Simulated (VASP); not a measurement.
# TbSb (Fm-3m) in VASP: further runs, part 2 of 2

VASP 6.6.1. The steps go on from the part before.

## (4) Single point, r2SCAN, collinear spin, ferromagnetic start

INCAR

```
PREC     = Accurate       # precision mode
ENCUT    = 400            # plane-wave cutoff, eV
EDIFF    = 1E-6           # SCF threshold, eV
ISMEAR   = 0              # smearing method
SIGMA    = 0.05           # smearing width, eV
LREAL    = F              # projectors in reciprocal space
LASPH    = T              # aspherical terms in the spheres
NELM     = 100            # most SCF steps
ALGO     = Normal         # electronic algorithm
ISIF     = 2              # what is computed and relaxed
LWAVE    = F              # write WAVECAR
LCHARG   = F              # write CHGCAR
ISPIN    = 2              # spin polarisation
MAGMOM   = 6 0            # initial moments
LORBIT   = 11             # projections on sites
LMAXMIX  = 6              # l up to which the mixer works
METAGGA  = R2SCAN         # meta-GGA
LMIXTAU  = T            
ADDGRID  = F
```

KPOINTS

```
Automatic mesh
0
Gamma
  7 7 7
```

POSCAR

```
TbSb
1.0
    0.0000000000      3.0850000000      3.0850000000
    3.0850000000      0.0000000000      3.0850000000
    3.0850000000      3.0850000000      0.0000000000
Tb Sb
1 1
Direct
    0.5000000000      0.5000000000      0.5000000000
    0.0000000000      0.0000000000      0.0000000000
```

Potentials or basis: VASP PAW PBE potentials, release 64 (Tb, Sb).

The run is started by

```sh
$ cat potpaw_PBE.64/Tb/POTCAR potpaw_PBE.64/Sb/POTCAR > POTCAR
$ mpirun -np 1 vasp_std > vasp.out
```

OUTCAR:

```text
PREC = Accurate
   ENCUT = 400
   EDIFF = 1E-6
   ISMEAR = 0
   LREAL = F
   LASPH = T
   NELM = 100
   ISIF = 2
   ISPIN = 2
   LORBIT = 11
   METAGGA = R2SCAN

 Found     20 irreducible k-points:

 Following reciprocal coordinates:
            Coordinates               Weight
  0.000000  0.000000  0.000000      1.000000
  0.142857  0.000000  0.000000      8.000000
  0.285714  0.000000  0.000000      8.000000
  0.428571  0.000000  0.000000      8.000000
[... 356 lines left out ...]
  external PRESSURE =      17.5852271 kB  Pullay stress =       0.0000000 kB

 VOLUME and BASIS-vectors are now :
 -----------------------------------------------------------------------------
  energy-cutoff  :      400.00
  volume of cell :       58.72
      direct lattice vectors                 reciprocal lattice vectors
     0.000000000  3.085000000  3.085000000    -0.162074554  0.162074554  0.162074554
     3.085000000  0.000000000  3.085000000     0.162074554 -0.162074554  0.162074554
     3.085000000  3.085000000  0.000000000     0.162074554  0.162074554 -0.162074554

 POSITION                                       TOTAL-FORCE (eV/Angst)
 -----------------------------------------------------------------------------------
      3.08500      3.08500      3.08500        -0.000000     -0.000000     -0.000000
      0.00000      0.00000      0.00000         0.000000      0.000000      0.000000
 -----------------------------------------------------------------------------------
    total drift:                                0.000000      0.000000      0.000000

  FREE ENERGIE OF THE ION-ELECTRON SYSTEM (eV)
  ---------------------------------------------------
  free  energy   TOTEN  =       -67.4204590359 eV

  energy  without entropy=      -67.4200486241  energy(sigma->0) =      -67.42025383

 total charge

# of ion       s       p       d       f       tot
--------------------------------------------------
    1        2.036   5.632   0.503   8.022  16.193
    2        1.098   1.505   0.012   0.000   2.616
--------------------------------------------------
tot          3.134   7.138   0.516   8.022  18.809

 magnetization (x)

# of ion       s       p       d       f       tot
--------------------------------------------------
    1       -0.010  -0.080   0.082   5.832   5.824
    2       -0.009  -0.042   0.003   0.000  -0.049
--------------------------------------------------
tot         -0.020  -0.121   0.085   5.832   5.776
```

OSZICAR:

```text
N       E                     dE             d eps       ncg     rms          rms(c)
DAV:   1     0.883377469153E+02    0.88338E+02   -0.80419E+03  1851   0.403E+03
[... 25 lines left out ...]
DAV:  27    -0.674218142488E+02    0.53244E-03   -0.19979E-04  2000   0.434E-01    0.355E+00
DAV:  28    -0.674211801397E+02    0.63411E-03   -0.40703E-04  2088   0.579E-01    0.233E+00
DAV:  29    -0.674207080961E+02    0.47204E-03   -0.73290E-04  2519   0.676E-01    0.151E+00
DAV:  30    -0.674204408405E+02    0.26726E-03   -0.67222E-04  2387   0.688E-01    0.699E-01
DAV:  31    -0.674204580009E+02   -0.17160E-04   -0.30412E-04  2938   0.267E-01    0.406E-01
DAV:  32    -0.674204588651E+02   -0.86414E-06   -0.73968E-05  2659   0.868E-02    0.413E-01
DAV:  33    -0.674204590359E+02   -0.17081E-06   -0.26891E-06  1752   0.947E-03
   1 F= -.67420459E+02 E0= -.67420254E+02  d E =-.410412E-03  mag=     5.9970
```

stdout:

```text
POSCAR found type information on POSCAR TbSb
 POSCAR found :  2 types and       2 ions
 scaLAPACK will be used
 -----------------------------------------------------------------------------
|                                                                             |
|                                                                             |
|     You enforced a specific xc type in the INCAR file but a different       |
|     I HOPE YOU KNOW WHAT YOU ARE DOING!                                     |
|                                                                             |
 -----------------------------------------------------------------------------

 LDA part: xc-table for (None), standard interpolation
 POSCAR, INCAR and KPOINTS ok, starting setup
 FFT: planning ... GRIDC
 FFT: planning ... GRID_SOFT
 FFT: planning ... GRID
 WAVECAR not read
 entering main loop
```

It took 2.5 min on 1 thread of Intel Xeon 6975P-C (Granite Rapids), shared host; peak memory 0.2 GiB.

These settings aren't checked as converged: the numbers below hold their error.

Results:

```yaml
Free_energy: -67.4205 eV
Pressure: 1.8 GPa
Band_gap_on_the_k_mesh: none (metal or under the smearing width)
Net_moment: 6.00 μB per cell
Site_moments: Tb +5.82; Sb -0.05 μB
Valence_electrons_inside_the_program's_atomic_spheres: Tb 16.19; Sb 2.62
```

Caveat: the cutoff is under 1.25 times the usual one of these potentials, so pressure, stress and relaxed cells hold a basis-set (Pulay) error; the magnetic or orbital state may not be the lowest; the PAW data sets were made with another functional, which shifts forces and pressure a little; spin-orbit coupling is left out, which moves the levels of the heavy elements; without U or exact exchange the f levels are misplaced, which can shift volumes.

## (5) Single point, r2SCAN, collinear spin, ferromagnetic start

INCAR, as its differences from that of step 4:

```diff
@@ -1,3 +1,3 @@
 PREC     = Accurate       # precision mode
-ENCUT    = 400            # plane-wave cutoff, eV
+ENCUT    = 340            # plane-wave cutoff, eV
 EDIFF    = 1E-6           # SCF threshold, eV
```

KPOINTS

```
Automatic mesh
0
Gamma
  8 8 8
```

POSCAR is that of step 4.

The run is started by

```sh
$ cat potpaw_PBE.64/Tb/POTCAR potpaw_PBE.64/Sb/POTCAR > POTCAR
$ mpirun -np 1 vasp_std > vasp.out
```

Wall time 3 min (1 thread of Intel Xeon 6975P-C (Granite Rapids), shared host); peak memory 0.2 GiB.

The run converged, but some of its settings lie outside the range that counts as converged, so its numbers aren't taken as properties of the crystal.

Results:

```
Free energy                                           : -67.3675 eV
Band gap on the k mesh                                : none (metal or under the smearing width)
Net moment                                            : 5.99 μB per cell
Site moments                                          : Tb +5.82; Sb -0.05 μB
Valence electrons inside the program's atomic spheres : Tb 16.19; Sb 2.62
```

Caveat: the cutoff is under 1.25 times the usual one of these potentials, so pressure, stress and relaxed cells hold a basis-set (Pulay) error; the magnetic or orbital state may not be the lowest; the PAW data sets were made with another functional, which shifts forces and pressure a little; spin-orbit coupling is left out, which moves the levels of the heavy elements; without U or exact exchange the f levels are misplaced, which can shift volumes.

## (6) Single point, r2SCAN, collinear spin, ferromagnetic start

INCAR, as its differences from that of step 5:

```diff
@@ -1,3 +1,3 @@
 PREC     = Accurate       # precision mode
-ENCUT    = 340            # plane-wave cutoff, eV
+ENCUT    = 460            # plane-wave cutoff, eV
 EDIFF    = 1E-6           # SCF threshold, eV
```

KPOINTS

```
Automatic mesh
0
Gamma
  7 7 7
```

POSCAR is that of step 5.

Potentials or basis: VASP PAW PBE potentials, release 64 (Tb, Sb).

The run is started by

```sh
$ cat potpaw_PBE.64/Tb/POTCAR potpaw_PBE.64/Sb/POTCAR > POTCAR
$ mpirun -np 1 vasp_std > vasp.out
```

Wall time 2.4 min (1 thread of Intel Xeon 6975P-C (Granite Rapids), shared host); peak memory 0.24 GiB.

These settings aren't checked as converged: the numbers below hold their error.

Results:

```
Free energy                                           : -67.4386 eV
Pressure                                              : 2.1 GPa
Band gap on the k mesh                                : none (metal or under the smearing width)
Net moment                                            : 6.00 μB per cell
Site moments                                          : Tb +5.82; Sb -0.05 μB
Valence electrons inside the program's atomic spheres : Tb 16.20; Sb 2.62
```

Caveat: the magnetic or orbital state may not be the lowest; the PAW data sets were made with another functional, which shifts forces and pressure a little; spin-orbit coupling is left out, which moves the levels of the heavy elements; without U or exact exchange the f levels are misplaced, which can shift volumes.
